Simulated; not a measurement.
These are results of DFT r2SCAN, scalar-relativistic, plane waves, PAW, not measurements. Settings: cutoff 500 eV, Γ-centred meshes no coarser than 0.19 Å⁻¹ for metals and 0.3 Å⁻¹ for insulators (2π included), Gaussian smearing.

Formation energies are uncorrected and refer to the lowest elemental structures computed at the same level (Cl₂, F₂, H₂, N₂, O₂ as molecules).

Temperature and zero-point effects are left out. The comparison covers the computed candidates alone. For metals, differences of a few meV/atom aren't resolved.

A binary system A–B gave these lowest structures, with A the less electronegative element:

| x(B) | space group | V (Å³/atom) | ΔE_f (eV/atom) | gap on mesh (eV) |
| --- | --- | --- | --- | --- |
| 0.250 | P6/mmm (No. 191) | 20.3 | 0.17 | 0.00 |
| 0.333 | R-3m (No. 166) | 19.2 | -0.10 | 0.00 |
| 0.400 | P-3m1 (No. 164) | 16.0 | -0.17 | 0.00 |
| 0.500 | F-43m (No. 216) | 19.6 | 0.97 | 0.00 |
| 0.667 | P6/mmm (No. 191) | 10.1 | -0.92 | 0.00 |
| 0.750 | Pmmm (No. 47) | 9.8 | -0.38 | 0.00 |
| 0.923 | Fm-3m (No. 225) | 7.8 | -0.23 | 0.00 |

(1) A is a d-block element of period 4 and B is a p-block element of period 2. Which are they?

Results:

(1) A = Sc, B = B.

Run times: 11 of the runs behind this (inputs of 2 to 13 atoms) took 1.6 s to 5.7 min of wall time each (median 89 s), on 1 to 8 threads of various Arm Neoverse and Intel Xeon processors (where recorded). Some hosts were shared with other jobs. The program was a development build.
